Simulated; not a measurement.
The system is SiO2.

```
CELL_PARAMETERS angstrom
-2.47729 2.47729 3.65567
2.47729 -2.47729 3.65567
2.47729 2.47729 -3.65567
ATOMIC_POSITIONS crystal
Si 0.75000 0.25000 0.50000
Si 0.00000 0.00000 0.00000
O 0.87500 0.02821 0.65321
O 0.77821 0.12500 0.15321
O 0.97179 0.62500 0.84679
O 0.37500 0.22179 0.34679
```

The cell comes from a database or a generator and needn't be the stable form of this composition.

Base run:

```yaml
Program: an electronic-structure code
Functional: BLYP
Potentials_or_basis: built-in PAW
Cutoff: "420 eV (not typed: the program's choice for these potentials)"
k_mesh: 8 × 8 × 8
Occupations: fermi-dirac, width 0.05 eV
Spin: no spin polarisation
```

Its results: band gap on the k mesh 5.94 eV, direct; pressure 5.6 GPa; largest force 0.278 eV/Å.

Problem. The run is repeated on the same cell with these changes: functional from BLYP to PBE; potentials or basis from built-in PAW to JTH PAW; cutoff from 420 eV (not typed: the program's choice for these potentials) to 1380 eV (not typed: the program's choice for these potentials). What comes out?

Solution. Band gap on the k mesh 5.92 eV, direct; pressure 2.9 GPa; largest force 0.135 eV/Å.

Caveats: the PAW data sets come from PBE, with cores solved anew for the run's functional, which leaves a small shift of forces and pressure (some runs).

Wall time of the runs with 6 atoms in the input: BLYP band structure, 19 s; PBE band structure, 1.8 min. They ran on 2 threads of Arm Neoverse V2. Launch command: `dft run input.yaml --threads 2 --pin off --max-ram 5632MiB --backend cpu --events-out ev --progress --plain --runs-dir out`. This isn't a like-for-like benchmark. The hosts were shared, so the times are rough. The program was a development build.
